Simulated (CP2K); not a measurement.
Crystal: ScS.

```xyz
2
Lattice="3.6529 0.0000 0.0000 1.8265 3.1635 0.0000 1.8265 1.0545 2.9826" Properties=species:S:1:pos:R:3 pbc="T T T"
Sc    3.6529    2.1090    1.4913
S     0.0000    0.0000    0.0000
```

Base run:

```yaml
Program: CP2K 2026.2
Functional: BEEF-vdW
Potentials_or_basis: POTENTIAL_UZH Sc GTH-PBE-q11, S GTH-PBE-q6; TZVP-MOLOPT-PBE-GTH basis
Density_cutoff: 9184 eV
k_mesh: 9 × 9 × 9
Occupations: fermi-dirac, width 0.05 eV
Spin: no spin polarisation
```

Its results: band gap on the k mesh none (metal or under the smearing width); pressure 3.6 GPa.

Question: After a change of settings the same cell gave: band gap on the k mesh none (metal or under the smearing width); pressure 10.6 GPa. Which change was it?
A. functional from BEEF-vdW to LDA
B. functional from BEEF-vdW to WC
C. functional from BEEF-vdW to TASK
D. functional from BEEF-vdW to PBEsol

Answer: C.

Caveats: the potentials were made for another functional, which shifts forces and pressure; the basis of atomic orbitals isn't converged, which shifts pressures, moduli and gaps.

Runs at the PBE level aren't shown here.

Run times: 6 timed runs behind this (inputs of 2 atoms) took 55 s to 2.5 min of wall time each (median 59 s), on one thread of Arm Neoverse V2. Launch command: `OMP_NUM_THREADS=1 cp2k.psmp -i scs_charges.inp -o scs_charges.out`. The hosts were shared with other jobs, which can slow a run.
